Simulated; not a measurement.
The system is CrWN2.

```
CELL_PARAMETERS angstrom
1.42846 0.82472 5.32955
-1.42846 0.82472 5.32955
0.00000 -1.64944 5.32955
ATOMIC_POSITIONS crystal
W 0.00161 0.00161 0.00161
Cr 0.16791 0.16791 0.16791
N 0.75263 0.75263 0.75263
N 0.58305 0.58305 0.58305
```

The cell comes from a database or a generator and needn't be the stable form of this composition.

Base run:

```yaml
Program: an electronic-structure code
Functional: PBE
Potentials_or_basis: built-in PAW
Cutoff: "420 eV (not typed: the program's choice for these potentials)"
k_mesh: 9 × 9 × 9
Occupations: fermi-dirac, width 0.05 eV
Spin: collinear spin, ferromagnetic start
Starting_moments: "[0.0, 1.5, 0.0, 0.0] μB"
Fixed_moment: 1.5 μB
```

Its results: pressure 1.5 GPa; site moments W +0.01; Cr +1.29; N -0.01, +0.01 μB; largest force 0.255 eV/Å.

Task: The run is repeated on the same cell with these changes: fixed moment from 1.5 μB to 2.2 μB; moments at the start from [0.0, 1.5, 0.0, 0.0] to [0.0, 2.2, 0.0, 0.0]. What comes out?

Result: Pressure 5.7 GPa; site moments W +0.03; Cr +1.83; N +0.00, +0.02 μB; largest force 0.430 eV/Å.

Caveats: the total moment is fixed, so each spin has its own Fermi level; a cell with one magnetic atom can't hold antiferromagnetic order, which such compounds often take; the thresholds are loose for stress.

Timing: of two timed runs behind this (PBE single point; inputs of 4 atoms), the shorter took 15 s of wall time and the longer 21 s, on 2 threads of Arm Neoverse V2. Launch command: `dft run input.yaml --threads 2 --pin off --max-ram 5632MiB --backend cpu --events-out ev --progress --plain --runs-dir out`. The hosts were shared with other jobs. The program was a development build.
